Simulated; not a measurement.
**CdI2 under strains and displacements**

All numbers below come from an electronic-structure code, DFT PBE, scalar-relativistic, plane waves, PAW.

Cutoff 420 eV; k points 9×9×4 on the computed 3-atom cell (Γ-centred); Gaussian smearing, width 0.02 eV; no spin polarisation.

Reference cell:

```xyz
3
Lattice="4.2440 0.0000 0.0000 -2.1220 3.6754 0.0000 0.0000 0.0000 6.8590" Properties=species:S:1:pos:R:3 pbc="T T T"
Cd    0.0000    0.0000    0.0000
I     0.0000    2.4503    1.7093
I     2.1220    1.2251    5.1497
```

Each variant moves atoms of this cell by the vectors given, if any (Å), and then applies a symmetric strain (tensor components, Cartesian axes). The reference cell isn't relaxed at this level. Energies are per atom at zero smearing, counted from the lowest variant. Pressure is positive in compression.

1. strain (xx yy zz yz xz xy, %) -4.30 -4.30 -1.30 0.00 0.00 0.00; moves: I2 (0.000, 0.000, 0.122); I3 (0.000, 0.000, -0.122)
2. strain (xx yy zz yz xz xy, %) 5.91 5.91 2.91 0.00 0.00 0.00; moves: I2 (0.000, 0.000, 0.184); I3 (0.000, 0.000, -0.184)
3. strain (xx yy zz yz xz xy, %) -0.01 -0.01 -1.50 0.00 0.00 0.00; moves: I2 (0.000, 0.000, 0.184); I3 (0.000, 0.000, -0.184)
4. strain (xx yy zz yz xz xy, %) -2.66 -3.17 -1.42 0.34 0.00 0.00; moves: Cd1 (0.000, -0.064, 0.044); I2 (0.000, 0.048, 0.001); I3 (0.000, 0.016, -0.046)
5. strain (xx yy zz yz xz xy, %) 2.06 2.06 5.06 0.00 0.00 0.00; moves: I2 (0.000, 0.000, 0.073); I3 (0.000, 0.000, -0.073)
6. no strain; moves: Cd1 (-0.215, 0.194, 0.238)
7. no strain; moves: Cd1 (0.000, 0.000, 0.045)

| result | ΔE (meV/atom) | P (GPa) | largest force (eV/Å) | gap on mesh (eV) |
| --- | --- | --- | --- | --- |
| A | 19.0 | -1.70 | 0.68 | 1.99 |
| B | 0.0 | 1.87 | 0.24 | 2.39 |
| C | 54.3 | 4.81 | 0.68 | 2.31 |
| D | 80.8 | 3.13 | 1.51 | 2.04 |
| E | 37.9 | -0.04 | 0.74 | 1.95 |
| F | 110.0 | -3.33 | 1.06 | 1.54 |
| G | 63.1 | 4.13 | 0.12 | 2.05 |

Task: Which variant gave which result?

Result: A is 5, B is 7, C is 4, D is 6, E is 3, F is 2, G is 1.

Spin-orbit coupling is left out, which matters for the bands of heavy elements. An odd mesh misses points on the zone edge, so a gap read on it can be too wide. Each cell of CdI2 holds layers, and where no dispersion correction was added their binding is poorly described.

Timing: 7 timed runs behind this (PBE single point; inputs of 3 atoms) took 12 to 75 s of wall time each (median 15 s), on one thread (processor not recorded). Launch command: `dft run input.yaml --threads 1 --pin off --max-ram 1331MiB --backend cpu --events-out ev --progress --plain --runs-dir out`. The program was a development build.
